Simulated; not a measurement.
**Rb4CdBr6: Coordination and ⁸⁵Rb quadrupole coupling**

Cell: an entry of the Crystallography Open Database (COD), ions relaxed with PBE at fixed cell.

```cif
data_Rb4CdBr6
_symmetry_space_group_name_H-M 'R-3c:H'
_symmetry_Int_Tables_number 167
_cell_length_a 13.0330
_cell_length_b 13.0330
_cell_length_c 16.2680
_cell_angle_alpha 90.000
_cell_angle_beta 90.000
_cell_angle_gamma 120.000
loop_
_atom_site_label
_atom_site_type_symbol
_atom_site_symmetry_multiplicity
_atom_site_Wyckoff_symbol
_atom_site_fract_x
_atom_site_fract_y
_atom_site_fract_z
Rb1 Rb 6 a 0.0000 0.0000 0.2500
Rb3 Rb 18 e 0.0439 0.3333 0.5833
Cd Cd 6 b 0.0000 0.0000 0.0000
Br Br 36 f 0.8575 0.3644 0.4335
```

One atom of each set is listed; the run and its k-mesh use a cell of 22 atoms with edges of 9.27, 9.27, 9.27 Å.

The numbers come from a DFT calculation (PBE, plane waves and PAW, scalar-relativistic, 420 eV cutoff, Γ-centred 3×3×3 k-points, Fermi–Dirac smearing 0.02 eV).

Q(⁸⁵Rb) = 276.0 mb.

Question: Order the Rb environments from the weakest to the strongest quadrupole coupling.
A. Rb3: 8 Br at 3.48–3.63 Å
B. Rb1: 6 Br at 3.36 Å

Answer: A (16.0 MHz, η = 0.08), B (29.8 MHz, η = 0.00).

An axis of threefold or higher order runs through Rb1, so V_zz lies along it and η is zero. Like point charges on the first shell alone (each adding as 1/d³) would give the same order.

Without spin–orbit coupling (the program notes it for Rb) the gradients can shift by some per cent, and by up to a factor of two, as the program warns.

Cost: the run behind this (22 atoms in its input) took 1.9 min of wall time on one thread of Arm Neoverse V1. Command: `dft run input.yaml --threads 1 --pin off --max-ram 3072MiB --backend cpu --events-out ev --progress --plain --runs-dir out`. The host was shared, and the program was a development build.
